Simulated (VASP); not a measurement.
# AlCu3 (Fm-3m) in VASP: further runs

One crystal, AlCu3, is run at these levels: PBE; tasks: single point.

All numbers are computed with VASP 6.6.1; they aren't measurements. Logs are shortened: lines on timing, memory, paths and dates and some standing lists are left out, and cuts for length are marked.

### Step 1. The crystal as given

The structure is cubic, space group Fm-3m (No. 225). The conventional cell has a = 5.776 Å, b = 5.776 Å, c = 5.776 Å, α = 90.00°, β = 90.00°, γ = 90.00°. Cu (site symmetry -43m) is surrounded by 4 Al at 2.50 Å and 4 Cu at 2.50 Å. Cu (site symmetry m-3m) has 8 Cu at 2.50 Å as nearest neighbours. Around Al (site symmetry m-3m) lie 8 Cu at 2.50 Å.

The cell comes from a database or a generator and needn't be the stable form of this composition.

### Step 2. Single point, PBE

INCAR

```
  PREC = Low
  ENCUT = 450
  EDIFF = 1E-6
  ISMEAR = 0
  SIGMA = 0.1
  LREAL = F
  LASPH = T
  NELM = 100
  ALGO = Normal
  ISIF = 2
  LWAVE = F
  LCHARG = F
  GGA = PE
  NBANDS = 26
  ADDGRID = F
```

KPOINTS

```
Automatic mesh
0
Gamma
  4 4 4
```

POSCAR

```
AlCu3
1.0
    0.0000000000      2.8880109880      2.8880109880
    2.8880109880      0.0000000000      2.8880109880
    2.8880109880      2.8880109880      0.0000000000
Cu Al
3 1
Direct
    0.7500000000      0.7500000000      0.7500000000
    0.2500000000      0.2500000000      0.2500000000
    0.5000000000      0.5000000000      0.5000000000
    0.0000000000      0.0000000000      0.0000000000
```

Potentials or basis: VASP PAW PBE potentials, release 64 (Cu, Al).

On the command line:

```sh
$ cat potpaw_PBE.64/Cu/POTCAR potpaw_PBE.64/Al/POTCAR > POTCAR
$ mpirun -np 1 vasp_std > vasp.out
```

OUTCAR:

```text
PREC = Low
   ENCUT = 450
   EDIFF = 1E-6
   ISMEAR = 0
   LREAL = F
   LASPH = T
   NELM = 100
   ISIF = 2
   GGA = PE

 Found      8 irreducible k-points:

 Following reciprocal coordinates:
            Coordinates               Weight
  0.000000  0.000000  0.000000      1.000000
  0.250000  0.000000  0.000000      8.000000
  0.500000  0.000000  0.000000      4.000000
  0.250000  0.250000  0.000000      6.000000
  0.500000  0.250000  0.000000     24.000000
 -0.250000  0.250000  0.000000     12.000000
   k-points           NKPTS =      8   k-points in BZ     NKDIM =      8   number of bands    NBANDS=     26
   number of dos      NEDOS =    301   number of ions     NIONS =      4
   total plane-waves  NPLWV =  13824
   dimension x,y,z NGX =    24 NGY =   24 NGZ =   24
   dimension x,y,z NGXF=    24 NGYF=   24 NGZF=   24
   ions per type =               3   1
   NGX,Y,Z   is equivalent  to a cutoff of   9.77,  9.77,  9.77 a.u.
   NGXF,Y,Z  is equivalent  to a cutoff of   9.77,  9.77,  9.77 a.u.
 SYSTEM =  unknown system
   PREC   = low       normal or accurate (medium, high low for compatibility)
   ISTART =      0    job   : 0-new  1-cont  2-samecut
   ICHARG =      2    charge: 1-file 2-atom 10-const
   ISPIN  =      1    spin polarized calculation?
   LNONCOLLINEAR =      F non collinear calculations
   LSORBIT =      F    spin-orbit coupling
   LASPH  =      T    aspherical Exc in radial PAW
   ENCUT  =  450.0 eV  33.07 Ry    5.75 a.u.   7.06  7.06  7.06*2*pi/ulx,y,z
   NELM   =    100;   NELMIN=  2; NELMDL= -5     # of ELM steps
   EDIFF  = 0.1E-05   stopping-criterion for ELM
   LREAL  =      F    real-space projection
   EDIFFG = 0.1E-04   stopping-criterion for IOM
   NSW    =      0    number of steps for IOM
   IBRION =     -1    ionic relax: 0-MD 1-quasi-New 2-CG
   NFREE  =      0    steps in history (QN), initial steepest desc. (CG)
   ISIF   =      2    stress and relaxation
   ISYM   =      2    0-nonsym 1-usesym 2-fastsym
   POTIM  = 0.5000    time-step for ionic-motion
   TEBEG  =    0.0;   TEEND  =   0.0 temperature during run
   PSTRESS=    0.0 pullay stress
   NELECT =      36.0000    total number of electrons
   NUPDOWN=      -1.0000    fix difference up-down
   EMIN   =  10.00;   EMAX   =-10.00  energy-range for DOS
   EFERMI =   0.00;   METHOD = LEGACY
   ISMEAR =     0;   SIGMA  =   0.10  broadening in eV -4-tet -1-fermi 0-gaus
   EFERMI_NEDOS =   21; number of points for ismear=-14 and -15
   IALGO  =     38    algorithm
   IMIX   =      4    mixing-type and parameters
     AMIX     =   0.40;   BMIX     =  1.00
     AMIX_MAG =   1.60;   BMIX_MAG =  1.00
  volume/ion in A,a.u.               =      12.04        81.28
  Fermi-wavevector in a.u.,A,eV,Ry     =   1.485594  2.807366 30.027919  2.206990
  Thomas-Fermi vector in A             =   2.598986
   LORBIT       =      0    0 simple, 1 ext, 2 COOP (PROOUT), +10 PAW based schemes
   GGA     = PE    functional components
   LHFCALC =     F    Hartree Fock is set to
   AEXX    =    0.0000 exact exchange contribution
   IVDW    =     0    specifies the selected vdW correction
   LEPSILON=     F    determine dielectric tensor
   LRPA    =     F    only Hartree local field effects (RPA)
 non-spin polarized calculation
 Gauss-broadening in eV      SIGMA  =   0.10
  energy-cutoff  :      450.00
  volume of cell :       48.18
 maximum number of plane-waves:      1056
   NGX = 15   NGY = 15   NGZ = 15

 number of electron      35.9994361 magnetization

 Free energy of the ion-electron system (eV)
  ---------------------------------------------------
  ext. energy  EPLUGINS =         0.00000000
  ---------------------------------------------------
  free energy    TOTEN  =       -15.53300125 eV

  energy without entropy =      -15.51479879  energy(sigma->0) =      -15.52390002

 E-fermi :   8.4970     XC(G=0): -12.3227

 val. band max:        8.4581731924   @ k =   0.5000   0.2500   0.0000
 cond. band min:       9.0174799820   @ k =   0.2500   0.2500   0.0000
 fundamental gap:      0.5593067896
 Fermi energy:         8.4969599006

 k-point     1 :       0.0000    0.0000    0.0000
  band No.  band energies     occupation
      1      -1.9188      2.00000
      2       3.9871      2.00000
      3       3.9871      2.00000
      4       4.0725      2.00000
      5       4.0725      2.00000
      6       4.0725      2.00000
[... 18 lines left out ...]
     25      15.5543      0.00000
     26      15.5546      0.00000

 k-point     2 :       0.2500    0.0000    0.0000
  band No.  band energies     occupation
      1      -1.0645      2.00000
      2       3.6664      2.00000
      3       3.9766      2.00000
      4       3.9767      2.00000
      5       4.4120      2.00000
      6       4.4120      2.00000
[... 18 lines left out ...]
     25      15.8744      0.00000
     26      16.8089      0.00000

 k-point     3 :       0.5000    0.0000    0.0000
  band No.  band energies     occupation
      1       1.0647      2.00000
      2       1.5354      2.00000
      3       4.1175      2.00000
      4       4.1178      2.00000
      5       4.5720      2.00000
      6       4.6170      2.00000
[... 18 lines left out ...]
     25      19.1132      0.00000
     26      21.1024      0.00000

 k-point     4 :       0.2500    0.2500    0.0000
  band No.  band energies     occupation
      1      -0.7861      2.00000
      2       3.3428      2.00000
      3       4.2524      2.00000
      4       4.2931      2.00000
      5       4.3505      2.00000
      6       4.3729      2.00000
[... 18 lines left out ...]
     25      18.8616      0.00000
     26      18.8618      0.00000

 k-point     5 :       0.5000    0.2500    0.0000
  band No.  band energies     occupation
      1       1.0004      2.00000
      2       2.6054      2.00000
      3       3.6189      2.00000
      4       4.1233      2.00000
      5       4.4604      2.00000
      6       4.5733      2.00000
[... 18 lines left out ...]
     25      19.3216      0.00000
     26      20.6863      0.00000

 k-point     6 :      -0.2500    0.2500    0.0000
  band No.  band energies     occupation
      1       0.2704      2.00000
      2       3.1729      2.00000
      3       3.7466      2.00000
      4       4.1047      2.00000
      5       4.2152      2.00000
      6       4.6325      2.00000
[... 18 lines left out ...]
     25      18.4692      0.00000
     26      19.2782      0.00000

 [... further k-points ...]
[... 5 lines left out ...]
  --------------------------------------------------------------------------------------
  -------------------------------------------------------------------------------------
  Total        1.8783179      1.8783179      1.8783179     -0.0000000      0.0000000     -0.0000000
  in kB       62.4673621     62.4673621     62.4673621     -0.0000000      0.0000000     -0.0000000
  external PRESSURE =      62.4673621 kB  Pullay stress =       0.0000000 kB

 VOLUME and BASIS-vectors are now :
 -----------------------------------------------------------------------------
  energy-cutoff  :      450.00
  volume of cell :       48.18
      direct lattice vectors                 reciprocal lattice vectors
     0.000000000  2.888010988  2.888010988    -0.173129535  0.173129535  0.173129535
     2.888010988  0.000000000  2.888010988     0.173129535 -0.173129535  0.173129535
     2.888010988  2.888010988  0.000000000     0.173129535  0.173129535 -0.173129535

 POSITION                                       TOTAL-FORCE (eV/Angst)
 -----------------------------------------------------------------------------------
      4.33202      4.33202      4.33202         0.000000      0.000000      0.000000
      1.44401      1.44401      1.44401        -0.000000     -0.000000     -0.000000
      2.88801      2.88801      2.88801         0.000000      0.000000      0.000000
      0.00000      0.00000      0.00000         0.000000      0.000000      0.000000
 -----------------------------------------------------------------------------------
    total drift:                                0.000000      0.000000      0.000000

  FREE ENERGIE OF THE ION-ELECTRON SYSTEM (eV)
  ---------------------------------------------------
  free  energy   TOTEN  =       -15.5330012481 eV

  energy  without entropy=      -15.5147987933  energy(sigma->0) =      -15.52390002
```

Run time: 7.9 s. Hardware: 1 thread of Intel Xeon Platinum 8259CL at 2.50GHz (Skylake/Cascade Lake), shared host; peak memory 0.11 GiB.

The run converged, but some of its settings lie outside the range that counts as converged, so its numbers aren't taken as properties of the crystal.

What came out:

```yaml
Free_energy: -15.5330 eV
Pressure: 6.2 GPa
Band_gap_on_the_k_mesh: none (metal or under the smearing width)
```

Caveat: the k mesh is coarse (spacing up to 0.47 Å⁻¹), so the values aren't converged.

### Step 3. Single point, PBE

INCAR is that of step 2.

KPOINTS is that of step 2.

POSCAR

```
AlCu3
1.0
    0.0000000000      2.8880109880      2.8880109880
    2.8880109880      0.0000000000      2.8880109880
    2.8880109880      2.8880109880      0.0000000000
Cu Al
3 1
Direct
    0.7356810000      0.7300070000      0.7614400000
    0.2731870000      0.2520390000      0.2306780000
    0.5098200000      0.5036970000      0.4975940000
   -0.0032560000      0.0106290000     -0.0174080000
```

Potentials or basis: VASP PAW PBE potentials, release 64 (Cu, Al).

On the command line:

```sh
$ cat potpaw_PBE.64/Cu/POTCAR potpaw_PBE.64/Al/POTCAR > POTCAR
$ mpirun -np 1 vasp_std > vasp.out
```

Wall time 20 s (1 thread of Intel Xeon Platinum 8259CL at 2.50GHz (Skylake/Cascade Lake), shared host); peak memory 0.13 GiB.

These settings aren't checked as converged: the numbers below hold their error.

What came out:

* Free energy: -15.4552 eV
* Pressure: 7.3 GPa
* Largest force: 0.862 eV/Å
* Band gap on the k mesh: none (metal or under the smearing width)

Caveat: the k mesh is coarse (spacing up to 0.47 Å⁻¹), so the values aren't converged.

### Step 4. The reference run

An earlier run on the cell as given: functional PBEsol; potentials or basis VASP PAW PBE potentials, release 64 (Cu, Al); cutoff 520 eV; k mesh 8 × 8 × 8; occupations fermi-dirac, width 0.05 eV; no spin polarisation.

* Pressure: 0.0 GPa
* Band gap on the k mesh: none (metal or under the smearing width)
